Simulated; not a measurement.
# LaF3

**What was measured.** A cell as deposited of hexagonal LaF3 (space group P6_3/mmc), temperature not stated, from the Crystallography Open Database (1952), has a, c = 4.148, 7.354 Å and 13.70 Å³/atom.

Level of theory: DFT, PBE, scalar-relativistic, no spin polarisation; plane waves to 420 eV with PAW datasets, 8×8×4 k-mesh, Gaussian smearing of 0.05 eV. The datasets are the program's generated set soft_2.

```
La F
1.0
     4.19797    0.00000    0.00000
    -2.09899    3.63555    0.00000
     0.00000    0.00000    7.38454
La F
2 6
Direct
  0.33333 0.66667 0.25000
  0.66667 0.33333 0.75000
  0.00000 0.00000 0.25000
  0.00000 0.00000 0.75000
  0.33333 0.66667 0.57846
  0.66667 0.33333 0.07846
  0.66667 0.33333 0.42154
  0.33333 0.66667 0.92154
```

The start was a prototype's sites filled with these elements; the Crystallography Open Database holds the compound in this structure.

The geometry was relaxed with PBE and stays fixed; the gap of the first row includes a band path, the others are on their meshes. A negative pressure means that the level wants a smaller cell.

```tsv
level	k-mesh	gap (eV)	P (GPa)	f electrons (Löwdin)	rough cost (core-min)
PBE	8×8×4	5.81	0.0	0.24	–
PBE with spin–orbit coupling	8×8×4	5.72	0.0	0.24	0.5
PBEsol	8×8×4	5.81	-5.0	0.24	0.05
LDA	8×8×4	5.78	-9.3	0.24	0.05
```

Task: Give the gap and the pressure for r²SCAN (8×8×4, 500 eV).

Result: Gap 6.65 eV, pressure -2.7 GPa; cost roughly 8 core-seconds.

**Reading the ladder.**

To first order a pressure P at this geometry moves the equilibrium volume by ΔV/V ≈ P/B0, with B0 = 107 GPa from PBE's equation of state: r²SCAN −2.73/106.7 = −2.6 %, about 13.7 Å³/atom; PBEsol −5.02/106.7 = −4.7 %, about 13.4 Å³/atom; LDA −9.33/106.7 = −8.8 %, about 12.9 Å³/atom (from 14.09). These are estimates, not relaxations, and those over 6 % overshoot where the cell shrinks, since it stiffens.

The database's cell has 13.70 Å³/atom; among these estimates r²SCAN comes closest.

The pressures rise from LDA over PBEsol to PBE. The gradient terms favour an uneven density and so weaken the binding; PBEsol's are smaller than PBE's, and LDA has none.

Spin–orbit coupling narrows the gap on the mesh by 0.09 eV: it mixes and splits the levels near the band edges, and the outer parts move into the gap.

**Comparison.** The computed cell (4.198, 7.385 Å, 14.09 Å³/atom) differs from the database's by +2.8 % in volume, about +0.9 % in length. PBE usually overestimates volumes by a few per cent. The static lattice also lacks zero-point motion and thermal expansion, roughly 0.8 to 2.1 % in volume at 300 K (room temperature assumed) by Grüneisen's rule, γ·3k_BT/(B0·V0) with γ of 1 to 2.5, so its own overestimate is larger than the figure.

Semilocal functionals underestimate band gaps, commonly by a third or more.

Pressures are a third of the stress tensor's trace; costs are rough, on shared cores (AMD EPYC 9B45 (Zen 5)).
